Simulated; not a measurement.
Input and command of a calculation (plane waves; scalar-relativistic PAW potentials unless the input names others):

```yaml
crystal:
  lattice:
    - [-5.0122276274, 2.8938109699, 3.2948837584]
    - [0.0, -5.7876219398, 3.2948837584]
    - [5.0122276274, 2.8938109699, 3.2948837584]
  atoms:
    - { symbol: Fe, position: [0.1398179818, 0.6403500434, 0.8546024647], spin: 2.0 }
    - { symbol: B, position: [0.494556341, 0.4896034418, 0.9967031707] }
    - { symbol: B, position: [0.7611093793, 0.2614317548, 1.0123586519] }
    - { symbol: B, position: [0.9884395456, 0.7438675779, 0.2386455977] }
    - { symbol: B, position: [0.9894220511, 0.9950006972, 0.9968213537] }
    - { symbol: B, position: [0.2434286245, 0.48859291, 0.2384795988] }
    - { symbol: B, position: [0.5154238259, 0.264859128, 0.2655409162] }
    - { symbol: B, position: [0.760559528, 0.7619684476, 0.5096601481] }
    - { symbol: B, position: [0.7646262349, 1.0157805632, 0.2655980736] }
    - { symbol: B, position: [1.0054027317, 0.505671007, 0.4999451593] }
    - { symbol: B, position: [0.2615475251, 0.2607358384, 0.5095203808] }
    - { symbol: B, position: [0.5102608739, 0.7618565416, 0.7582670141] }
    - { symbol: B, position: [0.5171726417, 1.0174696658, 0.5167574728] }
    - { symbol: B, position: [0.7460312493, 0.4993457391, 0.7495818044] }
    - { symbol: B, position: [0.9989901127, 0.2462773046, 0.7495006947] }
    - { symbol: B, position: [0.2615450473, 1.0105534187, 0.7582390324] }
    - { symbol: "N", position: [0.6018707775, 0.1021715822, 0.3524810075] }
    - { symbol: "N", position: [0.8433342407, 0.8453291118, 0.3459328033] }
    - { symbol: "N", position: [0.0764733782, 0.5767652093, 0.3232758971] }
    - { symbol: "N", position: [0.3483766611, 0.1006993679, 0.5960899043] }
    - { symbol: "N", position: [0.3449148139, 0.3435209705, 0.3457916068] }
    - { symbol: "N", position: [0.6004445399, 0.8487181348, 0.5961524272] }
    - { symbol: "N", position: [0.8351861081, 0.5856448209, 0.5855813079] }
    - { symbol: "N", position: [0.080095405, 0.0806676647, 0.8307387812] }
    - { symbol: "N", position: [0.08519593, 0.335290473, 0.5853889574] }
    - { symbol: "N", position: [0.3531997681, 0.8535067584, 0.8365830746] }
    - { symbol: "N", position: [0.5803607421, 0.5804032117, 0.8307471182] }
    - { symbol: "N", position: [0.845879004, 0.100729468, 0.0990739036] }
    - { symbol: "N", position: [0.8296153242, 0.329914581, 0.8308343777] }
    - { symbol: "N", position: [0.0326663664, 0.8105772053, 0.0566332356] }
    - { symbol: "N", position: [0.3099969219, 0.5326756786, 0.0563390596] }
    - { symbol: "N", position: [0.6003672021, 0.3461746011, 0.0990405465] }
  host:
    lattice:
      - [1.2530569068, 0.7234527425, 3.2948837584]
      - [-1.2530569068, 0.7234527425, 3.2948837584]
      - [0.0, -1.446905485, 3.2948837584]
    atoms:
      - { symbol: B, position: [0.9996975441, 0.9996975441, 0.9996975441] }
      - { symbol: "N", position: [0.3327354559, 0.3327354559, 0.3327354559] }
total_charge: -1
basis:
  ecutwfc: 420
  xc_grid: 2
  ecutrho_ratio: 1
kpoints:
  mp_grid: { grid: [2, 2, 2], shift: [0.5, 0.5, 0.5] }
hamiltonian:
  xc: pbe
  dispersion: d3bj
scf:
  occupations: { method: gaussian, width: 0.01 }
  max_iter: 75
output:
  forces: true
  eigenvalues: true
magnetization:
  spin_polarized: true
```

```bash
dft run input.yaml --threads 4 --pin off --max-ram 10240MiB --backend cpu --events-out ev --progress --plain --runs-dir out
```

Abridged log:
```
Pseudopotentials: kind: paw
Pseudopotential: Fe, paw, valence charge 16, recommended cutoff 420 eV (normal)
Pseudopotential: B, paw, valence charge 3, recommended cutoff 420 eV (normal)
Pseudopotential: N, paw, valence charge 5, recommended cutoff 420 eV (normal)
Functional definition: PBE
Crystal: 32 atoms, lattice volume = 286.743 Å³
Basis set: ecut = 420 eV, 5603 PW (Γ), exchange–correlation on 72×72×72 points (8 copies of the dense FFT grid, shifted against one another)
Bands: 104, of which v1, the nominal top of the filled ones, is band 71 counted from 1 (70 counted from 0)
Symmetry: 1 space group operations
Space group: P1 (ITA 1), of the structure as read, at distance tolerance 6.6e-5 Å
Magnetic group: BNS 1.1 (UNI 1), of the structure as read, at distance tolerance 6.6e-5 Å
k-points: 4 of 8 (time reversal used)
Initial density: superposition of atomic densities (chi_scale 0.1, normalization cell, long waves kept (reshape's long-wave potential 0.29 eV rms))
Starting moments: Σ|m| = 2 μB on 1 of 32 sites
Initial wavefunctions: pseudopotential atomic-orbital guess
Functional: x = pbe(κ = 0.804, μ = 0.21951497), c = pbe(β = 0.06672455)
SCF iter   1: F=—  HF=-13013.904541 eV  |F-HF|=—  |Δ(HF+E_count)|=         —  Δρ=9.42e-2 (↑9.42e-2 ↓6.94e-2) dr2=6.11e1  dr2_m=4.44e0  M=4.000 μB ∫|m|=4.673 μB  β_m=0.30  ethr=3.10e-3  ⟨swp⟩=6.4  Hψ=3757  notcnv=0  defer=120
Mixer restart at iter 1: flushing history
spin=Collinear: Resta preconditioning applied to the charge; magnetization (m = ρ↑ − ρ↓) channel mixes plain (no charge-response kernel on spin).
SCF iter   2: F=—  HF=-13001.660860 eV  |F-HF|=—  |Δ(HF+E_count)|=    1.22e1  Δρ=5.25e-2 (↑5.25e-2 ↓4.61e-2) dr2=2.07e1  dr2_m=1.91e0  M=4.000 μB ∫|m|=4.696 μB  β_m=0.49  ethr=3.10e-3  ⟨swp⟩=3.0  Hψ=1656  notcnv=0  defer=196
SCF iter   3: F=—  HF=-12995.580632 eV  |F-HF|=—  |Δ(HF+E_count)|=    6.08e0  Δρ=1.63e-2 (↑1.63e-2 ↓1.51e-2) dr2=2.27e0  dr2_m=1.01e-1  M=4.000 μB ∫|m|=4.743 μB  β_m=0.59  ethr=3.10e-3  ⟨swp⟩=3.0  Hψ=1598  notcnv=0  defer=203
SCF iter   4: F=—  HF=-12995.193060 eV  |F-HF|=—  |Δ(HF+E_count)|=   3.88e-1  Δρ=9.90e-3 (↑9.90e-3 ↓9.64e-3) dr2=8.05e-1  dr2_m=3.79e-3  M=4.000 μB ∫|m|=4.784 μB  β_m=0.50  ethr=1.60e-3  ⟨swp⟩=2.9  Hψ=1587  notcnv=0  defer=205
SCF iter   5: F=—  HF=-12995.076723 eV  |F-HF|=—  |Δ(HF+E_count)|=   1.16e-1  Δρ=1.87e-3 (↑1.87e-3 ↓1.82e-3) dr2=3.75e-2  dr2_m=4.33e-4  M=4.000 μB ∫|m|=4.785 μB  β_m=0.73  ethr=5.67e-4  ⟨swp⟩=2.5  Hψ=1597  notcnv=0  defer=203
   ...
SCF iter  13: F=—  HF=-12995.086438 eV  |F-HF|=—  |Δ(HF+E_count)|=   2.72e-7  Δρ=3.54e-6 (↑1.77e-6 ↓3.54e-6) dr2=4.06e-8  dr2_m=7.99e-9  M=4.000 μB ∫|m|=4.791 μB  β_m=0.88  ethr=6.49e-10  ⟨swp⟩=2.0  Hψ=1245  notcnv=0  defer=203
SCF iter  14: F=-12995.086438 eV  HF=-12995.086438 eV  |F-HF|=4.01e-8  |Δ(HF+E_count)|=   3.88e-8  Δρ=3.65e-6 (↑1.53e-6 ↓3.65e-6) dr2=5.71e-8  dr2_m=4.83e-9  M=4.000 μB ∫|m|=4.791 μB  ethr=2.86e-11  ⟨swp⟩=16.4  Hψ=5599  notcnv=0
WARN: dispersion: an atom stands within reach of a switch of its C6 between two reference coordination numbers of its element: through that C6 alone, e_disp changes by 0.025 eV or more while the distances to its neighbours run over a stretch of 0.05 Å that contains this geometry (sites counted from 0 in the run's list of atoms or, in a supercell that it derives, in that cell's: here a list of 32) — site 0 (Fe): coordination number 5.300 (about 4.77 to 5.83 with every neighbour 0.05 Å farther or nearer), switch near 5.393 between the references 1.648 (weight 1.00) and 9.138 (weight 0.00), e_dis ...
SCF 1 converged in 14 iterations: F = -12995.086438 eV  dr2 = 5.71e-8
SCF converged after 14 iterations
Magnetization: 4.0000 μB (73.0000 up, 69.0000 down)
Absolute magnetization: 4.7923 μB (∫|ρ↑−ρ↓|, with the PAW one-centre terms)
Spin contamination: 0.0341 ħ² per cell (⟨S²⟩ above its minimum at these occupations)
Per-site moments (μB) at R_I (Å): [(2.84250916, 0.78306137), (0.00122624, 0.57512066), (0.00251921, 0.58855690), (0.00334102, 0.57700614), (0.00122214, 0.57508338), (0.00333366, 0.57706692), (0.00091298, 0.59554932), (0.00309491, 0.58920732), (0.00091033, 0.59557048), (-0.00957015, 0.59333710), (0.00309730, 0.58923118), (0.00433607, 0.57877809), (0.00098056, 0.59444578), (-0.00102722, 0.58918431), (-0.00100275, 0.58918106), (0.00433497, 0.57878200), (0.00127660, 0.59444578), (0.00546199, 0.58920732), (0.00231444, 0.59333710), (0.00534639, 0.58933572), (0.00544644, 0.58923118), (0.00534372, 0.5 ...
Free energy (F): -12995.086438 eV
Harris-Foulkes:  -12995.086438 eV  (|F-HF|=4.01e-8)
Internal energy: -12995.086438 eV  (E = F + TS)
E sigma→0 (E₀):  -12995.086438 eV
Fermi energy:    8.170722 eV
  E_disp       = -4.924571  (pairwise vdW)
--- Forces (eV/Å), atoms counted from 1 ---
  atom   1  Fe     0.05698779     0.04202068    -0.03436068
  atom   2  B      0.01403991    -0.03566403     0.00852414
  atom   3  B      0.00089020     0.00011174    -0.03667526
  atom   4  B     -0.00418686     0.01319235     0.00818088
  atom   5  B     -0.01963474     0.02788130     0.00882533
  atom   6  B      0.00819262    -0.01091659     0.00787621
  atom   7  B     -0.00468757    -0.00513476     0.00623170
  atom   8  B      0.00153148    -0.02259085    -0.01419998
  atom   9  B     -0.00321709    -0.00314388     0.00642529
  atom  10  B      0.01591118     0.00644763    -0.00996278
  atom  11  B     -0.01991589     0.01319609    -0.01391851
  atom  12  B      0.03386036     0.03188989     0.01967579
  atom  13  B      0.01265240     0.00732106    -0.02033402
  atom  14  B      0.00271052    -0.00606859     0.02007148
  atom  15  B     -0.00176929     0.00639301     0.02145962
  atom  16  B      0.04393088     0.01226574     0.02003388
  atom  17  N     -0.03267175    -0.01745313     0.04168863
  atom  18  N     -0.07618848     0.01073989     0.05167941
  atom  19  N      0.00999344     0.00585494    -0.17108018
  atom  20  N      0.02732295     0.05219482     0.07906055
  atom  21  N     -0.02774707    -0.06959481     0.05287139
  atom  22  N      0.05733789    -0.00299708     0.07928754
  atom  23  N     -0.00849173     0.05090086    -0.02094675
  atom  24  N     -0.00780351     0.01545845    -0.10688911
  atom  25  N      0.04232446    -0.03328245    -0.01833071
  atom  26  N      0.25967526     0.14936252     0.05500492
  atom  27  N      0.01054518    -0.01315035    -0.10714908
  atom  28  N     -0.02815759     0.05559352     0.06867346
  atom  29  N     -0.05883891    -0.03321924     0.02366806
  atom  30  N     -0.37972382     0.26744020    -0.04623666
  atom  31  N      0.04313148    -0.46509978    -0.04430600
  atom  32  N      0.03287719    -0.04802379     0.06886008
```

Find the fault.

The fault is a density cutoff too low for products of the waves, which reach up to 4 times the waves' cutoff (basis.ecutrho_ratio: not typed → 1, the first being the value of the sound run). Setting it back cures it. The log, from which this was withheld above, says: «Warning: basis.ecutrho_ratio = 1 (ecutrho = 420 eV) is below the records' recommended 1680 eV» «settings of this run that can trade accuracy for cost: basis.ecutrho_ratio < 4. Do not mix this run's numbers with those of runs without the same settings; the input reference describes each key» The run converged all the same, with an energy at zero smearing 42.27 meV/atom below the reference's, largest force 0.469 eV/Å, gap on the mesh 0.51 eV, so convergence alone doesn't show that an input is right. A reference run on usual settings, whose relaxation ended at this geometry, converged, and the end of its own relaxation has largest force 0.013 eV/Å, gap on the mesh 0.44 eV.

Time: 19 s on 4 threads of Arm Neoverse V1 (shared host), peak memory 0.84 GiB.